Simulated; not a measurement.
**FeN: pressure against volume**

One table from this session's results is given with a row withheld; the runs are named, their logs left out.

Computed with an electronic-structure code (DFT PBE, scalar-relativistic, unless a step's input says otherwise).

### The system as given

The structure is cubic, space group F-43m (No. 216). The conventional cell has a = 4.307 Å, b = 4.307 Å, c = 4.307 Å, α = 90.00°, β = 90.00°, γ = 90.00°. Around Fe (site symmetry -43m) lie 4 N at 1.86 Å. Around N (site symmetry -43m) lie 4 Fe at 1.86 Å.

Structure file:

```cif
data_structure
_symmetry_space_group_name_H-M 'F-43m'
_symmetry_Int_Tables_number 216
_cell_length_a 4.3070
_cell_length_b 4.3070
_cell_length_c 4.3070
_cell_angle_alpha 90.000
_cell_angle_beta 90.000
_cell_angle_gamma 90.000
_cell_volume 79.90
loop_
_atom_site_label
_atom_site_type_symbol
_atom_site_symmetry_multiplicity
_atom_site_Wyckoff_symbol
_atom_site_fract_x
_atom_site_fract_y
_atom_site_fract_z
_atom_site_occupancy
Fe1 Fe 4 a 0.00000 0.00000 0.00000 1
N1 N 4 c 0.25000 0.25000 0.25000 1
```

The file gives the conventional cell by its symmetry; the runs use the cell typed in the input.

The cell comes from a crystallographic database entry that wasn't checked; take it as a given geometry, which may be far from equilibrium.

Atoms are numbered in the order of the input: Fe1, N2.

The first run:

The input, input.yaml:

```yaml
crystal:
  lattice:
    - [0.0, 2.1099126505, 2.1099126505]
    - [2.1099126505, 0.0, 2.1099126505]
    - [2.1099126505, 2.1099126505, 0.0]
  atoms:
    - { symbol: Fe, position: [0.0, 0.0, 0.0], spin: 3.0 }
    - { symbol: "N", position: [0.75, 0.75, 0.75] }
magnetization:
  spin_polarized: true
kpoints:
  mp_grid: { grid: [15, 15, 15] }
scf:
  occupations: { method: fermi_dirac, width: 0.05 }
hamiltonian:
  xc: pbe
  pseudopotentials: { kind: all_electron, lapw: { basis_error: 0.0005 } }
output:
  forces: true
  stress: true
  eigenvalues: true
```

Steps of the session up to this table: Volume × 0.9405, LAPW; Volume × 0.9405, PAW; Volume × 0.9405, crystal datasets; Volume × 0.97, LAPW; Volume × 0.97, PAW; Volume × 1.03, LAPW; Volume × 1.03, PAW; Volume × 1.06, LAPW; Volume × 1.06, PAW; Volume × 1.06, crystal datasets.

One of the session's tables, all rows but one given; the rest of the session is left out.

| method | volume (Å³/atom) | pressure (GPa) |
| --- | --- | --- |
| LAPW | 9.393 | 0.54 |
| LAPW | 9.687 | -7.35 |
| LAPW | 9.987 | -14.12 |
| LAPW | 10.287 | -19.82 |
| LAPW | 10.586 | -24.60 |
| PAW | 9.393 | ? |
| PAW | 9.687 | -7.24 |
| PAW | 9.987 | -14.04 |
| PAW | 10.287 | -19.76 |
| PAW | 10.586 | -24.57 |
| crystal datasets | 9.393 | 0.54 |
| crystal datasets | 9.987 | -14.12 |
| crystal datasets | 10.586 | -24.60 |

Q: Estimate the row for PAW, 9.393 from the others.

As computed: pressure (GPa): 0.68. In the column «pressure (GPa)» it is the highest.

To keep in mind: Warnings in the runs' records: seeded moment not kept, crystal datasets made.

Time and hardware: 13 timed runs behind this (inputs of 2 atoms) took 14 s to 2.3 min of wall time each (median 58 s), on one thread (processor not recorded). The program was a development build.
